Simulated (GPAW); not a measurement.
# Cr (Im-3m) in GPAW: settings compared

One crystal, Cr, is run at these levels: C09-vdW, PBEsol+U, BLYP+D3(BJ), r4SCAN, PBE+U; tasks: density of states, relaxation of cell and atoms, equation of state, atomic charges.

Everything below comes from runs of GPAW 26.7.0. Logs are shortened: lines on timing, memory, paths and dates and some standing lists are left out, and cuts for length are marked. The log counts tension as positive stress, the text compression.

## 1. Starting point

Symmetry: Im-3m, No. 229, cubic system. The conventional cell has a = 2.969 Å, b = 2.969 Å, c = 2.969 Å, α = 90.00°, β = 90.00°, γ = 90.00°. Cr (site symmetry m-3m) has 8 Cr at 2.57 Å as nearest neighbours.

## 2. Density of states, C09-vdW, collinear spin, random start (volume scaled by 0.96)

Input file run.py:

```python
import numpy as np
from ase import Atoms
from ase.dft.bandgap import bandgap
from ase.io import write
from ase.units import Bohr
from gpaw import GPAW, PW, setup_paths

setup_paths.insert(0, '.')

atoms = Atoms(['Cr'],
              cell=[[-1.4643870875, 1.4643870875, 1.4643870875],
                    [1.4643870875, -1.4643870875, 1.4643870875],
                    [1.4643870875, 1.4643870875, -1.4643870875]],
              scaled_positions=[[0.0, 0.0, 0.0]],
              pbc=True)
atoms.set_initial_magnetic_moments([-1.14])

calc = GPAW(mode=PW(600),
            xc={'name': 'C09-vdW', 'backend': 'libvdwxc'},
            kpts={'size': (9, 9, 9), 'gamma': True},
            occupations={'name': 'fermi-dirac', 'width': 0.05},
            setups={'Cr': 'jth'},
            nbands=-8,
            convergence={'density': 1e-05, 'energy': 1e-05},
            maxiter=100,
            legacy_gpaw=True,
            txt='gpaw.txt')
atoms.calc = calc
energy = atoms.get_potential_energy()
forces = atoms.get_forces()
calc.write('gs.gpw')
write('result.traj', atoms)
print(f'Energy: {energy:.6f} eV')
print('Forces (eV/A):')
print(forces.round(4))
print('Moments:', calc.get_magnetic_moments().round(3))
print('Fermi level:', round(calc.get_fermi_level(), 4), 'eV')
print(f'Gap: {bandgap(calc)[0]:.4f} eV, direct: {bandgap(calc, direct=True)[0]:.4f} eV')

# fields on the real-space grid
write('density.cube', atoms, data=calc.get_pseudo_density() * Bohr**3)
write('potential.cube', atoms, data=calc.get_electrostatic_potential())
write('spin.cube', atoms, data=(calc.get_pseudo_density(spin=0) - calc.get_pseudo_density(spin=1)) * Bohr**3)

dense = calc.fixed_density(kpts={'size': (13, 13, 13), 'gamma': True}, update_fermi_level=True,
                           nbands=-15, convergence={'bands': 'CBM+6.0', 'eigenstates': 1e-6}, txt='dos.txt')
ef = dense.get_fermi_level()
dos = dense.dos(shift_fermi_level=False)
energies = np.linspace(ef - 14, ef + 6, 401)
spins = [0, 1]
columns = [energies] + [dos.raw_dos(energies, spin=s, width=0.05) for s in spins]
for symbol, l in [('Cr', 0), ('Cr', 1), ('Cr', 2)]:
    for s in spins:
        columns.append(sum(dos.raw_pdos(energies, a=a.index, l=l, spin=s, width=0.05)
                           for a in atoms if a.symbol == symbol))
np.savetxt('dos.dat', np.array(columns).T, fmt='%.4f')
print('Fermi level on the dense mesh:', round(ef, 4), 'eV')
```

Potentials or basis: JTH PAW 2.0, PBE, pw.

Command:

```console
OMP_NUM_THREADS=1 python run.py
```

gpaw.txt:

```text
___ ___ ___ _ _ _
 |   |   |_  | | | |
 | | | | | . | | | |
 |__ |  _|___|_____|  26.7.0
 |___|_|

Input parameters:
  convergence: {density: 1e-05,
                energy: 1e-05}
  kpts: {gamma: True,
         size: (9, 9, 9)}
  maxiter: 100
  mode: {ecut: 600.0,
         name: pw}
  nbands: -8
  occupations: {name: fermi-dirac,
                width: 0.05}
  setups: {Cr: jth}
  xc: {backend: libvdwxc,
       name: C09-vdW}

System changes: positions, numbers, cell, pbc, initial_charges, initial_magmoms

Initialize ...

species:
  Cr:
    name:    Chromium
    Z:       24.0
    valence: 14
    core:    10
    charge:  0.0  # [|e|]
    compensation charges:
      type: sinc
      rc: 0.95  # [Å]
      lmax: 2
    cutoffs:
      filter: 1.12  # [Å]
      core: 0.91  # [Å]
    projectors
    | kind |    occ | energy [eV] | rcut [Å] |
    |------|--------|-------------|----------|
    |   3s |  2.000 |     -73.992 |    1.061 |
    |   4s |  1.000 |      -4.007 |    1.061 |
    |   3p |  6.000 |     -45.443 |    0.953 |
    |    p |        |      40.817 |    0.953 |
    |   3d |  5.000 |      -2.913 |    1.061 |
    |    d |        |      23.810 |    1.061 |

    Using partial waves for Cr as LCAO basis

Reference energy: -28586.321751  # eV

Spin-polarized calculation.
Initial magnetic moment: -1.140000

Convergence criteria:
 Maximum [total energy] change in last 3 cyles: 1e-05 eV / valence electron
 Maximum integral of absolute [dens]ity change: 1e-05 electrons / valence electron
 Maximum integral of absolute [eigenst]ate change: 4e-08 eV^2 / valence electron
 Maximum number of scf [iter]ations: 100
 (Square brackets indicate name in SCF output, whereas a 'c' in
 the SCF output indicates the quantity has converged.)

Symmetries present (total): 48

  ( 1  1  1)  ( 1  1  1)  ( 1  1  1)  ( 1  1  1)  ( 1  1  1)  ( 1  1  1)
  ( 0  0 -1)  ( 0  0 -1)  ( 0 -1  0)  ( 0 -1  0)  (-1  0  0)  (-1  0  0)
  ( 0 -1  0)  (-1  0  0)  ( 0  0 -1)  (-1  0  0)  ( 0  0 -1)  ( 0 -1  0)

  ( 1  0  0)  ( 1  0  0)  ( 1  0  0)  ( 1  0  0)  ( 1  0  0)  ( 1  0  0)
  ( 0  1  0)  ( 0  1  0)  ( 0  0  1)  ( 0  0  1)  (-1 -1 -1)  (-1 -1 -1)
  ( 0  0  1)  (-1 -1 -1)  ( 0  1  0)  (-1 -1 -1)  ( 0  1  0)  ( 0  0  1)

  ( 0  1  0)  ( 0  1  0)  ( 0  1  0)  ( 0  1  0)  ( 0  1  0)  ( 0  1  0)
  ( 1  0  0)  ( 1  0  0)  ( 0  0  1)  ( 0  0  1)  (-1 -1 -1)  (-1 -1 -1)
  ( 0  0  1)  (-1 -1 -1)  ( 1  0  0)  (-1 -1 -1)  ( 1  0  0)  ( 0  0  1)

  ( 0  0  1)  ( 0  0  1)  ( 0  0  1)  ( 0  0  1)  ( 0  0  1)  ( 0  0  1)
  ( 1  0  0)  ( 1  0  0)  ( 0  1  0)  ( 0  1  0)  (-1 -1 -1)  (-1 -1 -1)
  ( 0  1  0)  (-1 -1 -1)  ( 1  0  0)  (-1 -1 -1)  ( 1  0  0)  ( 0  1  0)

  ( 0  0 -1)  ( 0  0 -1)  ( 0  0 -1)  ( 0  0 -1)  ( 0  0 -1)  ( 0  0 -1)
  ( 1  1  1)  ( 1  1  1)  ( 0 -1  0)  ( 0 -1  0)  (-1  0  0)  (-1  0  0)
  ( 0 -1  0)  (-1  0  0)  ( 1  1  1)  (-1  0  0)  ( 1  1  1)  ( 0 -1  0)

  ( 0 -1  0)  ( 0 -1  0)  ( 0 -1  0)  ( 0 -1  0)  ( 0 -1  0)  ( 0 -1  0)
  ( 1  1  1)  ( 1  1  1)  ( 0  0 -1)  ( 0  0 -1)  (-1  0  0)  (-1  0  0)
  ( 0  0 -1)  (-1  0  0)  ( 1  1  1)  (-1  0  0)  ( 1  1  1)  ( 0  0 -1)

  (-1  0  0)  (-1  0  0)  (-1  0  0)  (-1  0  0)  (-1  0  0)  (-1  0  0)
  ( 1  1  1)  ( 1  1  1)  ( 0  0 -1)  ( 0  0 -1)  ( 0 -1  0)  ( 0 -1  0)
  ( 0  0 -1)  ( 0 -1  0)  ( 1  1  1)  ( 0 -1  0)  ( 1  1  1)  ( 0  0 -1)

  (-1 -1 -1)  (-1 -1 -1)  (-1 -1 -1)  (-1 -1 -1)  (-1 -1 -1)  (-1 -1 -1)
  ( 1  0  0)  ( 1  0  0)  ( 0  1  0)  ( 0  1  0)  ( 0  0  1)  ( 0  0  1)
  ( 0  1  0)  ( 0  0  1)  ( 1  0  0)  ( 0  0  1)  ( 1  0  0)  ( 0  1  0)

729 k-points: 9 x 9 x 9 Monkhorst-Pack grid
35 k-points in the irreducible part of the Brillouin zone
       k-points in crystal coordinates                weights
   0:     0.00000000    0.00000000    0.00000000          1/729
   1:     0.11111111    0.00000000    0.00000000         12/729
   2:     0.11111111    0.11111111   -0.11111111          6/729
   3:     0.22222222    0.00000000   -0.11111111         24/729
   4:     0.22222222    0.00000000    0.00000000         12/729
   5:     0.22222222    0.11111111   -0.11111111         24/729
   6:     0.22222222    0.22222222   -0.22222222          6/729
   7:     0.33333333   -0.11111111   -0.11111111          8/729
   8:     0.33333333    0.00000000   -0.11111111         48/729
   9:     0.33333333    0.00000000    0.00000000         12/729
          ...
  34:     0.44444444    0.44444444    0.44444444          8/729

Wave functions: Plane wave expansion
  Cutoff energy: 600.000 eV
  Number of coefficients (min, max): 407, 432
  Pulay-stress correction: 0.000000 eV/Ang^3 (de/decut=0.000000)
  Using FFTW library
  ScaLapack parameters: grid=1x1, blocksize=None
  Wavefunction extrapolation:
    Improved wavefunction reuse through dual PAW basis

Occupation numbers: Fermi-Dirac:
  width: 0.0500  # eV

Eigensolver
   Davidson(niter=2)

Densities:
  Coarse grid: 15*15*15 grid
  Fine grid: 30*30*30 grid
  Total Charge: 0.000000

Density mixing:
  Method: fullspin
  Backend: msr1
  Linear mixing parameter: 0.05
  old densities: 10
  Width of damping distribution: 1.1
  Damping of long wavelength oscillations: 20

Hamiltonian:
  XC and Coulomb potentials evaluated on a 30*30*30 grid
  Using the vdW-C09 Exchange-Correlation functional
  External potential:
    NoExternalPotential

XC parameters: vdW-C09 with libvdwxc
  Mode: serial
  Semilocal: GGA_X_C09X+LDA_C_PW with 2 nearest neighbor stencil
  Corresponding non-local functional: vdW-DF
  Local blocksize: 30 x 30 x 30
  PAW datasets: PBE

Number of atoms: 1
Number of atomic orbitals: 10
Number of bands in calculation: 15
Number of valence electrons: 14
Bands to converge: occupied

... initialized

Initializing position-dependent things.

Density initialized from atomic densities
Creating initial wave functions:
  10 bands from LCAO basis set
  5 bands from random numbers

       Cr

Atomic positions and initial magnetic moments

Positions:
   0 Cr     0.000000    0.000000    0.000000    ( 0.0000,  0.0000, -1.1400)

Unit cell:
           periodic     x           y           z      points  spacing
  1. axis:    yes   -1.464387    1.464387    1.464387    15     0.1381
  2. axis:    yes    1.464387   -1.464387    1.464387    15     0.1381
  3. axis:    yes    1.464387    1.464387   -1.464387    15     0.1381

  Lengths:   2.536393   2.536393   2.536393
  Angles:  109.471221 109.471221 109.471221

Effective grid spacing dv^(1/3) = 0.1550

iter:   1     9.600227                   -1.3038
iter:   2     9.588939   -0.82  -1.00    -1.2553
iter:   3     9.310099   -1.12  -1.02    -0.3179
iter:   4     9.535617   -1.30  -1.43    -0.1407
iter:   5     9.531039   -1.98  -2.05    -0.0845
iter:   6     9.530703   -2.67  -2.32    -0.0244
iter:   7     9.530413   -3.14  -2.94    -0.0103
iter:   8     9.530451   -3.74  -3.03    +0.0001
iter:   9     9.530424c  -4.19  -3.54    -0.0028
iter:  10     9.530424c  -4.70  -3.85    -0.0006
iter:  11     9.530419c  -5.13  -4.15    -0.0004
iter:  12     9.530419c  -5.58  -4.77    +0.0002
iter:  13     9.530418c  -6.00  -5.26c   +0.0000
iter:  14     9.530418c  -6.42  -5.39c   +0.0000
iter:  15     9.530418c  -6.84  -5.34c   +0.0000
iter:  16     9.530418c  -7.26  -5.22c   +0.0000
iter:  17     9.530418c  -7.67c -5.50c   +0.0000

Converged after 17 iterations.

Dipole moment: (0.000000, 0.000000, -0.000000) |e|*Ang

Total magnetic moment: (0.000000, 0.000000, 0.000005)
Local magnetic moments:
   0 Cr ( 0.000000,  0.000000,  0.000006)

Energy contributions relative to reference atoms: (reference = -28586.321751)

Kinetic:         +5.732600
Potential:      -11.389248
External:        +0.000000
XC:             +15.312780
Entropy (-ST):   -0.008432
Local:           -0.121497
SIC:             +0.000000
--------------------------
Free energy:     +9.526202
Extrapolated:    +9.530418

Non-local vdW-C09 correlation energy: 1.038254
Semilocal GGA_X_C09X+LDA_C_PW energy: -127.589610
(Not including atomic contributions)
Spin contamination: 0.000005 electrons
Showing only first 2 kpts
                      Up                     Down
 Kpt  Band  Eigenvalues  Occupancy  Eigenvalues  Occupancy
  0     5      8.61039    1.00000      8.61040    1.00000
  0     6      8.61039    1.00000      8.61040    1.00000
  0     7      8.61039    1.00000      8.61040    1.00000
  0     8     10.47007    0.00000     10.47007    0.00000

  1     5      8.43206    1.00000      8.43207    1.00000
  1     6      8.57106    1.00000      8.57107    1.00000
  1     7      8.93784    0.99997      8.93785    0.99997
  1     8     10.29523    0.00000     10.29523    0.00000

Fermi level: 9.46672

No gap
No difference between direct/indirect transitions

Forces in eV/Ang:
  0 Cr   -0.00000    0.00000    0.00000

Writing to gs.gpw (mode='')

Initializing position-dependent things.
```

stdout:

```text
Energy: 9.530418 eV
Forces (eV/A):
[[-0.  0.  0.]]
Moments: [0.]
Fermi level: 9.4667 eV
Gap: 0.0000 eV, direct: 0.0000 eV
Fermi level on the dense mesh: 9.4883 eV
```

dos.txt:

```text
___ ___ ___ _ _ _
 |   |   |_  | | | |
 | | | | | . | | | |
 |__ |  _|___|_____|  26.7.0
 |___|_|

Input parameters:
  convergence: {bands: CBM+6.0,
                eigenstates: 1e-06}
  gpts: [15 15 15]
  kpts: {gamma: True,
         size: (13, 13, 13)}
  maxiter: 100
[... 211 lines left out ...]
Showing only first 2 kpts
                      Up                     Down
 Kpt  Band  Eigenvalues  Occupancy  Eigenvalues  Occupancy
  0     5      8.61039    1.00000      8.61040    1.00000
  0     6      8.61039    1.00000      8.61040    1.00000
  0     7      8.61039    1.00000      8.61040    1.00000
  0     8     10.47007    0.00000     10.47007    0.00000

  1     5      8.52240    1.00000      8.52242    1.00000
  1     6      8.59574    1.00000      8.59575    1.00000
  1     7      8.76926    1.00000      8.76927    1.00000
  1     8     10.37537    0.00000     10.37537    0.00000

Fermi level: 9.48828

No gap
No difference between direct/indirect transitions
```

It took 39 s on 1 thread of Arm Neoverse V1, shared host; peak memory 0.2 GiB.

What came out:

- Free energy: 9.5262 eV
- Band gap on the k mesh: none (metal or under the smearing width)
- Net moment: 0.00 μB per cell
- Density of states at the Fermi level: 0.06 states/eV per cell

States per cell in windows of 1 eV (zero at the Fermi level; states under -8 eV left out):
```tsv
from (eV)	up	down
-8.0	0.01	0.01
-7.0	0.03	0.03
-6.0	0.06	0.06
-5.0	0.16	0.16
-4.0	0.63	0.63
-3.0	0.70	0.70
-2.0	0.99	0.99
-1.0	0.40	0.40
0.0	0.91	0.91
1.0	1.20	1.20
2.0	0.30	0.30
3.0	0.17	0.17
4.0	0.14	0.14
5.0	0.10	0.10
```

Caveat: the program truncates these outside data sets; the PAW data sets were made with another functional, which shifts forces and pressure a little.

## 3. Relaxation of cell and atoms, PBEsol+U, collinear spin, random start (volume scaled by 1.08)

Input file run.py:

```python
from ase import Atoms
from ase.filters import FrechetCellFilter
from ase.io import write
from ase.optimize import LBFGS
from ase.units import Bohr
from gpaw import GPAW, PW, setup_paths
from gpaw.elf import elf_from_dft_calculation

setup_paths.insert(0, '.')

atoms = Atoms(['Cr'],
              cell=[[-1.5230239456, 1.5230239456, 1.5230239456],
                    [1.5230239456, -1.5230239456, 1.5230239456],
                    [1.5230239456, 1.5230239456, -1.5230239456]],
              scaled_positions=[[0.0, 0.0, 0.0]],
              pbc=True)
atoms.set_initial_magnetic_moments([2.16])

calc = GPAW(mode=PW(600),
            xc='PBEsol',
            kpts={'size': (12, 12, 12), 'gamma': True},
            occupations={'name': 'fermi-dirac', 'width': 0.05},
            setups={'Cr': ':d,5.3,0'},
            nbands=11,
            convergence={'density': 1e-06, 'energy': 1e-06, 'eigenstates': 1e-10},
            maxiter=150,
            txt='gpaw.txt')
atoms.calc = calc
opt = LBFGS(FrechetCellFilter(atoms), trajectory='relax.traj', logfile='-')
done = opt.run(fmax=0.02, steps=40)
calc.write('gs.gpw')
write('result.traj', atoms)
print('Converged:', done)
print('Cell:', atoms.cell.cellpar().round(4))
print('Volume:', round(atoms.get_volume(), 4))
print(atoms.get_scaled_positions().round(5))

# fields on the real-space grid
write('density.cube', atoms, data=calc.get_pseudo_density() * Bohr**3)
write('potential.cube', atoms, data=calc.get_electrostatic_potential())
write('spin.cube', atoms, data=(calc.get_pseudo_density(spin=0) - calc.get_pseudo_density(spin=1)) * Bohr**3)
write('elf.cube', atoms, data=elf_from_dft_calculation(calc).data)
```

Potentials or basis: PAW data sets generated in the run's folder for this functional, pw.

Command:

```console
gpaw-setup -f PBEsol Cr
OMP_NUM_THREADS=1 python run.py
```

Wall time 2.3 min (1 thread of Arm Neoverse V1, shared host); peak memory 0.19 GiB.

Results (log left out):

* Free energy: -5.4673 eV
* Relaxed volume: 20.70 Å³/atom
* Relaxed cell: a = 2.996 Å, b = 2.996 Å, c = 2.996 Å, α = 109.47°, β = 109.47°, γ = 109.47°
* Space group after relaxing (to 0.05 Å): Im-3m (No. 229)
* Energy gained by relaxing: 624.7 meV/atom
* Ionic steps: 5
* Pressure after relaxing: 0.0 GPa
* Band gap on the k mesh: none (metal or under the smearing width)
* Net moment: 4.77 μB per cell
* Site moments: Cr +3.90 μB

The path:
| step | energy change (eV) | largest force (eV/Å) | pressure (GPa) | volume (Å³) |
| --- | --- | --- | --- | --- |
| 1 | 0.0000 | 0.0000 | 38.45 | 14.13 |
| 2 | -0.3950 | 0.0000 | 18.73 | 16.34 |
| 3 | -0.6120 | 0.0000 | 2.72 | 19.71 |
| 4 | -0.6236 | 0.0000 | 0.49 | 20.51 |
| 5 | -0.6247 | 0.0000 | 0.00 | 20.70 |

Final structure:
```xyz
1
Lattice="-1.7297 1.7297 1.7297 1.7297 -1.7297 1.7297 1.7297 1.7297 -1.7297" Properties=species:S:1:pos:R:3 pbc="T T T"
Cr    0.0000    0.0000    0.0000
```

Levels at points of the mesh, in eV from the Fermi level:
Spin up:
```
           k point  band 2  band 3  band 4  band 5  band 6  band 7
(0.00, 0.00, 0.00)   -1.80   -1.80   -1.80   -1.13   -1.13   12.43
(0.50, 0.50, 0.00)   -2.50   -1.08   -1.02   -0.74   -0.05    3.60
(0.50, 0.50, 0.50)   -3.54   -0.22   -0.22   -0.22    5.34    5.34
```
Spin down:
| k point | band 1 | band 2 | band 3 | band 4 | band 5 |
| --- | --- | --- | --- | --- | --- |
| (0.00, 0.00, 0.00) | -5.17 | 5.00 | 5.00 | 5.00 | 6.39 |
| (0.50, 0.50, 0.00) | 0.15 | 0.91 | 3.68 | 6.29 | 6.74 |
| (0.50, 0.50, 0.50) | 1.69 | 1.69 | 7.34 | 7.34 | 7.34 |

Caveat: each step starts from the last one's moments, so a moment once lost doesn't come back; the real-space grid changes only in steps as the cell moves; the U is typed as a test and isn't derived for this compound.

(Continued in part 2 of 3.)
